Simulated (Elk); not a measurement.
# PbSe (Clausthalite) under changes of volume

One of the cells (28.671 Å³/atom); the others are scaled copies at fixed shape and fractional positions:

```
CELL_PARAMETERS angstrom
0.00000 3.06065 3.06065
3.06065 0.00000 3.06065
3.06065 3.06065 0.00000
ATOMIC_POSITIONS crystal
Pb 0.00000 0.00000 0.00000
Se 0.50000 0.50000 0.50000
```

| Item | Value |
| --- | --- |
| Program | Elk 11.2.3 (patched build) |
| Functional | LDA |
| Potentials or basis | APW+lo converged |
| rgkmax | 10 |
| k mesh | 8 × 8 × 8 |
| Occupations | fermi-dirac, width 0.05 eV |
| Spin | no spin polarisation |

```csv
volume (Å³/atom),energy over the lowest point (meV/atom),gap on the mesh (eV)
26.951,2.49,0.03
27.524,0.00,0.04
28.097,1.77,0.12
28.671,7.38,0.18
29.244,16.45,0.24
29.818,28.68,0.30
30.391,?,?
```

What does the run at 30.391 Å³/atom give?

Energy over the lowest point 43.69 meV/atom; gap on the mesh 0.35 eV.

Worked out: A Birch-Murnaghan fit of order 3 (a polynomial in V^(-2/3)) to the other rows has its minimum at 27.56 Å³/atom with B0 = V·E''(V) = 57 GPa and B' = 3.9. It gives 43.72 meV/atom at 30.391 Å³/atom, against the run's 43.69.

Energies are extrapolated to zero smearing.

Caveats: spin-orbit coupling is left out, which as a rule narrows the gap of such compounds by several tenths of an eV; some core charge leaks from the spheres.

A mesh can miss the band edges.

Timing: 7 timed runs behind this (LDA equation of state; inputs of 2 atoms) took 24 to 26 s of wall time each (median 25 s), on 4 threads of Arm Neoverse V1. Launch command: `OMP_NUM_THREADS=4 elk`. The hosts were shared with other jobs.
